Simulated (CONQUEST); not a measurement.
TaS2:

```xyz
12
Lattice="3.3385 0.0000 0.0000 0.0000 5.7825 0.0000 0.0000 0.0000 12.5511" Properties=species:S:1:pos:R:3 pbc="T T T"
Ta    0.0000    0.0000    3.1378
Ta    1.6693    2.8912    3.1378
Ta    0.0000    0.0000    9.4133
Ta    1.6693    2.8912    9.4133
S     0.0000    3.8550    7.8637
S     1.6693    0.9637    7.8637
S     0.0000    1.9275    1.5881
S     1.6693    4.8187    1.5881
S     0.0000    1.9275    4.6874
S     1.6693    4.8187    4.6874
S     0.0000    3.8550   10.9630
S     1.6693    0.9637   10.9630
```

The cell is a database's computed one.

Base run:

```yaml
Program: CONQUEST 1.3
Functional: PBE
Potentials_or_basis: PseudoDojo NC PBE, SZ, grid cutoff 120 Ha
k_mesh: 7 × 4 × 2
Occupations: fermi-dirac, width 0.05 eV
Spin: no spin polarisation
```

Its results: band gap on the k mesh none (metal or under the smearing width); pressure 10.0 GPa; largest force 1.775 eV/Å.

Q: After a change of settings the same cell gave: band gap on the k mesh none (metal or under the smearing width); pressure 3.5 GPa; largest force 0.776 eV/Å. Which change was it?
A. potentials or basis from PseudoDojo NC PBE, SZ, grid cutoff 120 Ha to PseudoDojo NC PBE, SZP, grid cutoff 120 Ha
B. potentials or basis from PseudoDojo NC PBE, SZ, grid cutoff 120 Ha to PseudoDojo NC PBE, DZP, grid cutoff 120 Ha
C. potentials or basis from PseudoDojo NC PBE, SZ, grid cutoff 120 Ha to PseudoDojo NC PBE, DZ, grid cutoff 120 Ha

A: A.

Caveats: the atomic basis is small; this functional lacks dispersion, which binds the layers, so the pressure and a relaxed spacing across them are unreliable; the basis of atomic orbitals isn't converged, which shifts pressures, moduli and gaps; forces of over 1 eV/Å show positions far from the minimum, so gaps and moduli don't describe the material at rest (some runs).

Run times: 8 timed runs behind this (PBE single point) needed 39 s to 2.4 min of wall time each (median 82 s), on one thread of AMD EPYC 7R43 (Zen 3) or Intel Xeon 6975P-C (Granite Rapids). Launch command: `Conquest`. The hosts were shared with other jobs.
